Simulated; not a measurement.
Crystal: Te2Pd (Merenskyite).

```
Te Pd
1.0
     4.03650    0.00000    0.00000
    -2.01825    3.49571    0.00000
     0.00000    0.00000    5.12620
Te Pd
2 1
Direct
  0.66667 0.33333 0.75000
  0.33333 0.66667 0.25000
  0.00000 0.00000 0.00000
```

Base run:

| Item | Value |
| --- | --- |
| Program | unnamed code |
| Functional | RPBE |
| Potentials or basis | built-in PAW |
| Cutoff | 420 eV (not typed: the program's choice for these potentials) |
| k mesh | 8 × 8 × 5 |
| Occupations | fermi-dirac, width 0.05 eV |
| Spin | no spin polarisation |

Its results: band gap on the k mesh none (metal or under the smearing width); pressure 9.0 GPa; largest force 1.027 eV/Å.

Problem. The run is repeated on the same cell with these changes: functional from RPBE to PBE; occupations from fermi-dirac, width 0.05 eV to gaussian, width 0.012 eV. What comes out?

Solution. Band gap on the k mesh none (metal or under the smearing width); pressure 6.9 GPa; largest force 0.944 eV/Å.

Caveats: the cell's inner coordinates are idealised or old, which leaves forces on the atoms; spin-orbit coupling is left out, which moves the levels of the heavy elements (some runs); the PAW data sets come from PBE, with cores solved anew for the run's functional, which leaves a small shift of forces and pressure (some runs).

Wall time of the runs with 3 atoms in the input: PBE single point, 8.7 s; RPBE band structure, 27 s. They ran on 2 threads of Intel Xeon at 2.5 GHz (Skylake/Cascade Lake). Launch command: `dft run input.yaml --threads 2 --pin off --max-ram 5632MiB --backend cpu --events-out ev --progress --plain --runs-dir out`. Each time covers all that its run computed. The hosts were shared, and the program was a development build.
